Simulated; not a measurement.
# Sb on an Al site in AlP

The calculation used DFT PBE, scalar-relativistic, plane waves, PAW. Settings: 420 eV cutoff, 2×2×2 k-mesh, shifted by half a step, Gaussian smearing of 0.01 eV, collinear spin in charge +1 alone.

Host crystal, relaxed:

```yaml
crystal:
  lattice:
    - [3.88762, 0.00000, 0.00000]
    - [-1.94381, 3.36678, 0.00000]
    - [0.00000, 0.00000, 6.38084]
  atoms:
    - { symbol: Al, position: [0.33333, 0.66667, 0.00005] }
    - { symbol: Al, position: [0.66667, 0.33333, 0.50005] }
    - { symbol: P, position: [0.33333, 0.66667, 0.37495] }
    - { symbol: P, position: [0.66667, 0.33333, 0.87495] }
```

Supercell of 36 atoms, rows in host cell vectors: -1 1 -1; 2 1 -1; -1 -2 -1. Atoms relax at the host's cell from a start displaced at random by 0.05 Å near the defect, so other minima may exist. The cell is small, so energies carry finite-size errors of tenths of an eV. The host's Kohn–Sham gap is 1.96 eV. Atoms are taken from and returned to the elements' standard states. Charged cells are corrected for image charges with the computed static dielectric tensor (mean 10.5) and aligned with the host's potential at far atoms (alignment terms reach 0.54 eV). No band-filling term is added, and the Fermi level counts from the host's valence band top.

Spin-orbit coupling is left out, which matters for the bands and energies of heavy elements.

Defect: Sb on an Al site set at (0.333, 0.667, 0.000) of the host cell. Before relaxation its nearest neighbours are 3 P at 2.38 Å, 1 P at 2.39 Å.

| charge | E_f at the valence band top (eV) | over the neutral state (eV) | moment (μB) | largest move (Å) | atoms near the site |
| --- | --- | --- | --- | --- | --- |
| +2 | 1.51 | -1.43 | 0.00 | 0.13 | 3 P at 2.51 Å, 1 P at 2.52 Å |
| +1 | 1.94 | -1.00 | 0.50 | 0.26 | 2 P at 2.58 Å, 2 P at 2.59 Å |
| 0 | 2.94 | 0.00 | 0.00 | 0.29 | 2 P at 2.64 Å, 1 P at 2.65 Å, 1 P at 2.68 Å |

Among the charges computed the stable one is +2 at the valence band top, changing to +1 at 0.43 eV, changing to 0 at 1.00 eV. In charge +1 the cell has partly filled bands: a level of the defect may be part filled, the carrier may sit in the host's bands, or levels may cross between the k points, so transitions that involve it are doubtful. Fractional moments come from partly filled bands of the small cell.

Cost: 7 of the runs behind this needed 1.9 s to 3.9 min of wall time each (median 18 s), on 1 to 4 threads of AMD EPYC 7R43 (Zen 3) or Intel Xeon Platinum 8488C (Sapphire Rapids), where recorded. For example: PBE single point, 12 s on 4 threads; PBE relaxation (3 runs), 67 s to 3.9 min each on 4 threads. Launch command of the longest: `dft run input.yaml --threads 4 --pin off --max-ram 10240MiB --backend cpu --events-out ev --progress --plain --runs-dir out`. Each time covers all that its run computed. Some machines were shared, and the program was a development build.
